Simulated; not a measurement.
(001) slab cut from the bulk of Ge, 15 Å of vacuum:

```
CELL_PARAMETERS angstrom
4.05816 0.00000 0.00000
-2.02908 3.51447 0.00000
0.00000 0.00000 29.22552
ATOMIC_POSITIONS crystal
Ge 0.66667 0.33333 0.25663
Ge 0.33333 0.66667 0.28538
Ge 0.33333 0.66667 0.37112
Ge 0.66667 0.33333 0.39988
Ge 0.66667 0.33333 0.48562
Ge 0.33333 0.66667 0.51438
Ge 0.33333 0.66667 0.60012
Ge 0.66667 0.33333 0.62888
Ge 0.66667 0.33333 0.71462
Ge 0.33333 0.66667 0.74337
```

Theory: DFT PBE, scalar-relativistic, plane waves, PAW. Settings: cutoff 420 eV, Γ-centred mesh 9×9×1 on the computed 10-atom cell, Gaussian smearing of 0.10 eV; no spin polarisation. The cell repeats along c with a dipole correction in the vacuum.

This base run converges in 10 iterations with a largest force of 0.209 eV/Å and a work function of 4.68 eV on the top face.

One setting at a time is then changed, some of them on purpose to poor values; changes count from the base run, energies are extrapolated to zero smearing, γ keeps the base's bulk energy, atoms stay where they are, and risky runs are capped at 50 to 100 iterations.

Q: What happens with k mesh 9×9×3?

A: It converges in 10 iterations; ΔE (meV/atom) 0.0, Δγ (J/m²) 0.000, Δφ top (eV) 0.00, largest force (eV/Å) 0.209, largest change of a force (eV/Å) 0.000.

Q: What happens with cutoff 360 eV?

A: It converges in 10 iterations; ΔE (meV/atom) +4.4, Δφ top (eV) 0.00, largest force (eV/Å) 0.210, largest change of a force (eV/Å) 0.002.

Q: What happens with cutoff 700 eV?

A: It converges in 10 iterations; ΔE (meV/atom) -1.2, Δφ top (eV) 0.00, largest force (eV/Å) 0.209, largest change of a force (eV/Å) 0.000.

Q: What happens with vacuum of 10 Å?

A: It converges in 10 iterations; ΔE (meV/atom) 0.0, Δγ (J/m²) 0.000, Δφ top (eV) 0.00, largest force (eV/Å) 0.209, largest change of a force (eV/Å) 0.000.

Q: What happens with vacuum of 22 Å?

A: It converges in 10 iterations; ΔE (meV/atom) 0.0, Δγ (J/m²) 0.000, Δφ top (eV) 0.00, largest force (eV/Å) 0.209, largest change of a force (eV/Å) 0.000.

In some of the runs (vacuum 10, field 1.5) charge leaks into the vacuum, so their work functions can be off.

The reference crystal is a form of Ge, which isn't its usual structure.

Cost: 10 runs of about 11 core-minutes in all, on Arm Neoverse V1 (shared hosts).